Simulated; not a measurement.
Run this with the DFT code, driven from Python and show what comes out.

`soc_sns.py`:
```python
"""What spin-orbit coupling does to the bands of SnS."""

import dft

sns = (
    dft.Lattice.from_parameters(4.148, 11.48, 4.177, alpha=90, beta=90, gamma=90)
    .space_group(63, hermann_mauguin="Cmcm")
    .atom("Sn", (0.5, 0.62, 0.25))
    .atom("S", (0.5, 0.849, 0.25))
    .primitive()
)

job = sns.calculation()
job = job.kpoints(6, 6, 4).functional("pbesol")
job = job.occupations(dft.OccupationsMethod.FIXED)
job = job.basis(21 * dft.Ha)
job = job.band_table()
for label, variant in (("scalar-relativistic", job), ("spin-orbit", job.spin(soc=True))):
    summary = variant.run(threads=1).report
    zero = summary["band_edges_ev"][0] if summary.get("band_edges_ev") else summary["fermi_energy_ev"]
    near = [round(e - zero, 3) for e in summary["eigenvalues_ev"][0] if abs(e - zero) < 2]
    print(label)
    print("  band edges (eV):", [round(e, 3) for e in summary.get("band_edges_ev") or []] or "none reported")
    print("  levels at k =", summary["kpoints_frac"][0], "within 2 eV of the zero:", near)
```

```console
$ python soc_sns.py
scalar-relativistic
  band edges (eV): [7.513, 8.281]
  levels at k = [0.0, 0.0, 0.0] within 2 eV of the zero: [-1.983, -1.497, -0.342]
spin-orbit
  band edges (eV): [7.512, 8.263]
  levels at k = [0.0, 0.0, 0.0] within 2 eV of the zero: [-1.999, -1.999, -1.5, -1.5, -0.343, -0.343]
```

Notes:
- The computed bands are complete only to about 2.2 eV above the Fermi level.
- Of the deposited cell: it was measured well above room temperature.
- This is a high-temperature or high-pressure form, not the ambient phase.
- The starting cell is as deposited in a crystallographic database; the results hold for this polymorph, which needn't be the stable one.
- Levels are Kohn-Sham eigenvalues on this mesh.
- With spin-orbit coupling each level holds one electron and, with inversion or at time-reversal points, comes in pairs; a window in energy can cut a split set.
- Wall time of the script: 25 s on 1 thread of Intel(R) Xeon(R) 6975P-C (Granite Rapids) (shared host), peak memory 0.9 GiB.
